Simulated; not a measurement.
Runs of the program on ZnSnAs2. It takes space group I-42d (No. 122, tetragonal). The conventional cell has a = 5.851 Å, b = 5.851 Å, c = 11.702 Å, α = 90.00°, β = 90.00°, γ = 90.00°. Sn (site symmetry -4) has 4 As at 2.58 Å as nearest neighbours. Around As (site symmetry 2) lie 2 Zn at 2.49 Å and 2 Sn at 2.58 Å. Zn (site symmetry -4) has 4 As at 2.49 Å as nearest neighbours.

```tsv
level	cutoff (eV)	pressure (GPa)	largest force (eV/Å)
PBEsol	280	0.5	0.68
PBE	280	(a)	0.69
LDA	281	-1.3	0.68
r2SCAN	280	(b)	0.60
```

Alike in all rows: task band structure; potentials or basis all-electron LAPW, scalar-relativistic; no spin polarisation; cell as given; k mesh 7 × 7 × 7; smearing fermi-dirac 0.05 eV; basis error allowed 0.002 eV/atom.

Task: Estimate the missing entries.

Result: (a) 3.4; (b) 1.2.

Run times: 4 timed runs behind this (inputs of 8 atoms) needed 2.8 to 3.1 min of wall time each, on 4 threads of Arm Neoverse V2. The hosts were shared with other jobs. The program was a development build.
